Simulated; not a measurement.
LuN under changes of volume

One of the cells (13.532 Å³/atom); the others are scaled copies at fixed shape and fractional positions:

```
CELL_PARAMETERS angstrom
0.00000 2.38300 2.38300
2.38300 0.00000 2.38300
2.38300 2.38300 0.00000
ATOMIC_POSITIONS crystal
Lu 0.00000 0.00000 0.00000
N 0.50000 0.50000 0.50000
```

```yaml
Program: an electronic-structure code
Functional: PBE0
Potentials_or_basis: built-in PAW
Cutoff: "420 eV (not typed: the program's choice for these potentials)"
k_mesh: 6 × 6 × 6
Occupations: fermi-dirac, width 0.05 eV
Spin: no spin polarisation
```

```tsv
volume (Å³/atom)	energy over the lowest point (meV/atom)	pressure (GPa)	gap on the mesh (eV)
12.720	26.84	12.0	1.33
12.991	?	?	?
13.262	1.88	3.1	1.49
13.532	0.00	-0.8	1.56
13.803	4.44	-4.3	1.63
14.074	14.20	-7.4	1.69
14.344	29.11	-10.2	1.74
```

**Question.** What does the run at 12.991 Å³/atom give?

**Answer.** Energy over the lowest point 10.50 meV/atom; pressure 7.3 GPa; gap on the mesh 1.42 eV.

Worked out: A Birch-Murnaghan fit of order 3 (a polynomial in V^(-2/3)) to the other rows has its minimum at 13.47 Å³/atom with B0 = V·E''(V) = 185 GPa and B' = 4.2. It gives 10.55 meV/atom at 12.991 Å³/atom, against the run's 10.50, and -dE/dV = 7.3 GPa, against 7.3. A parabola through the other rows of the gap, of slope 3.88 eV per unit of ln V there, gives 1.41 eV, against the run's 1.42.

Energies are extrapolated to zero smearing.

Caveats: spin-orbit coupling is left out, which moves the levels of the heavy elements; the PAW data sets come from PBE, with cores solved anew for the run's functional, which leaves a small shift of forces and pressure; the thresholds are loose for stress.

A mesh can miss the band edges.

Timing: 7 timed runs behind this (PBE0 single point; inputs of 2 atoms) took 21 to 22 s of wall time each (median 22 s), on 2 threads of Arm Neoverse V1. Launch command: `dft run input.yaml --threads 2 --pin off --max-ram 5632MiB --backend cpu --events-out ev --progress --plain --runs-dir out`. The hosts were shared with other jobs. The program was a development build.
